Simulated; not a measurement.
NaCl (Fm-3m) from a database of computed structures (r2SCAN geometry), in the program:

```
Na Cl
1.0
     0.00000    2.80279    2.80279
     2.80279    0.00000    2.80279
     2.80279    2.80279    0.00000
Na Cl
1 1
Direct
  0.00000 0.00000 0.00000
  0.50000 0.50000 0.50000
```

G0W0@PBE with 326 empty bands, a screening cutoff of 220 eV and a 6×6×6 mesh (PAW, contour deformation) gives 8.037 eV over the mesh points, from a PBE gap of 5.179 eV; it sums over 334 bands with 331 plane waves in the screening and a wave cutoff of 420 eV. G0W0 here is at a finite number of bands, screening cutoff and k mesh, not at the basis limit. No spin polarisation and no zero-point or thermal motion.

Question: Estimate the gap with frequency model Godby-Needs pole.

Answer: 8.012 eV (-0.025 eV), from a Kohn-Sham gap of 5.179 eV.

Question: Another run gave a Kohn-Sham gap of 5.179 eV and a G0W0 gap of 7.884 eV, summing over 139 bands with 137 plane waves in the screening and a wave cutoff of 420 eV. What was changed?

Answer: Empty bands 131, screening cutoff 120 eV. The counts of bands and plane waves show it.

Timing: 3 timed runs behind this (inputs of 2 atoms) took 18 to 29 s of wall time each, on one NVIDIA H100 GPU, with 2 threads of AMD EPYC 7R13 (Zen 3). The hosts were shared with other jobs. The program was a development build.
